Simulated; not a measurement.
P2W under changes of volume

One of the cells (14.601 Å³/atom); the others are scaled copies at fixed shape and fractional positions:

```
W P
1.0
     4.25000   -1.58400    0.00000
     4.25000    1.58400    0.00000
    -3.66134    0.00000    6.50659
W P
2 4
Direct
  0.15820 0.15820 0.70650
  0.84180 0.84180 0.29350
  0.40120 0.40120 0.60320
  0.59880 0.59880 0.39680
  0.86200 0.86200 0.97590
  0.13800 0.13800 0.02410
```

* Program: an electronic-structure code
* Functional: PBEsol
* Potentials or basis: built-in PAW
* Cutoff: 420 eV (not typed: the program's choice for these potentials)
* k mesh: 9 × 9 × 4
* Occupations: fermi-dirac, width 0.05 eV
* Spin: no spin polarisation

| volume (Å³/atom) | energy over the lowest point (meV/atom) | pressure (GPa) | largest force (eV/Å) |
| --- | --- | --- | --- |
| 13.725 | 24.97 | 12.2 | 0.449 |
| 14.017 | 7.79 | 6.8 | 0.322 |
| 14.309 | 0.00 | 1.9 | 0.219 |
| 14.601 | ? | ? | ? |
| 14.893 | 8.81 | -6.4 | 0.184 |
| 15.185 | 23.74 | -9.9 | 0.252 |
| 15.477 | 44.74 | -13.0 | 0.334 |

**Question.** What does the run at 14.601 Å³/atom give?

**Answer.** Energy over the lowest point 0.63 meV/atom; pressure -2.5 GPa; largest force 0.163 eV/Å.

Worked out: A Birch-Murnaghan fit of order 3 (a polynomial in V^(-2/3)) to the other rows has its minimum at 14.43 Å³/atom with B0 = V·E''(V) = 218 GPa and B' = 4.4 at fixed shape and positions, which overstates the stiffness. It gives 0.63 meV/atom at 14.601 Å³/atom, against the run's 0.63, and -dE/dV = -2.5 GPa, against -2.5.

Energies are extrapolated to zero smearing.

Caveats: the PAW data sets come from PBE, with cores solved anew for the run's functional, which leaves a small shift of forces and pressure.

Time and hardware: 7 timed runs behind this (PBEsol single point; inputs of 6 atoms) took 8.1 to 9.9 s of wall time each (median 8.9 s), on one thread of Intel Xeon at 2.3 GHz. Launch command: `dft run input.yaml --threads 1 --pin off --max-ram 3584MiB --backend cpu --events-out ev --progress --plain --runs-dir out`. The hosts were shared, and the program was a development build.
